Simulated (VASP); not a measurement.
Set up this calculation in VASP 6.6.1, as the native input.

```yaml
Task: single point
Functional: PBE
Potentials_or_basis: VASP PAW PBE potentials, release 64 (Si, O)
Cutoff: 520 eV
k_mesh: 6 × 6 × 4
Occupations: gaussian, width 0.1 eV
Spin: no spin polarisation
Dipole_correction: no
Further_INCAR_settings: ALGO = Normal; EDIFF = 1e-07; NBANDS = 34
```

The structure of SiO2 lies in POSCAR:

```
SiO2
1.0
    4.9165578074      0.0000000000      0.0000000000
   -2.4582789037      4.2578639604      0.0000000000
    0.0000000000      0.0000000000      5.4316252501
Si O
3 6
Direct
    0.0000000000      0.4687982300      0.3333333300
    0.5312017700      0.5312017700      0.0000000000
    0.4687982300      0.0000000000      0.6666666700
    0.1445383600      0.7314397900      0.5478196000
    0.5869014300      0.8554616400      0.8811529300
    0.2685602100      0.4130985700      0.2144862700
    0.4130985700      0.2685602100      0.7855137300
    0.8554616400      0.5869014300      0.1188470700
    0.7314397900      0.1445383600      0.4521804000
```

The cell comes from a database or a generator and needn't be the stable form of this composition.

These files were run (other wordings do the same):

INCAR

```
PREC = Accurate
ENCUT = 520
EDIFF = 1E-7
ISMEAR = 0
SIGMA = 0.1
LREAL = F
LASPH = T
NELM = 100
ALGO = Normal
ISIF = 2
LWAVE = F
LCHARG = T
GGA = PE
LELF = T
LVHAR = T
NBANDS = 34
```

KPOINTS

```
regular mesh
0
Gamma
  6 6 4
```

Potentials or basis: VASP PAW PBE potentials, release 64 (Si, O).

Launch:

```bash
$ cat potpaw_PBE.64/Si/POTCAR potpaw_PBE.64/O/POTCAR > POTCAR
$ mpirun -np 1 vasp_std > vasp.out
```

Results of the run:

| Item | Value |
| --- | --- |
| Pressure | 5.7 GPa |
| Largest force | 0.280 eV/Å |
| Band gap on the k mesh | 5.95 eV, indirect (least direct gap 6.25 eV) |

Wall time 37 s on 1 thread of Intel(R) Xeon(R) 6975P-C (Granite Rapids), with other jobs on the host, peak memory 0.26 GiB.
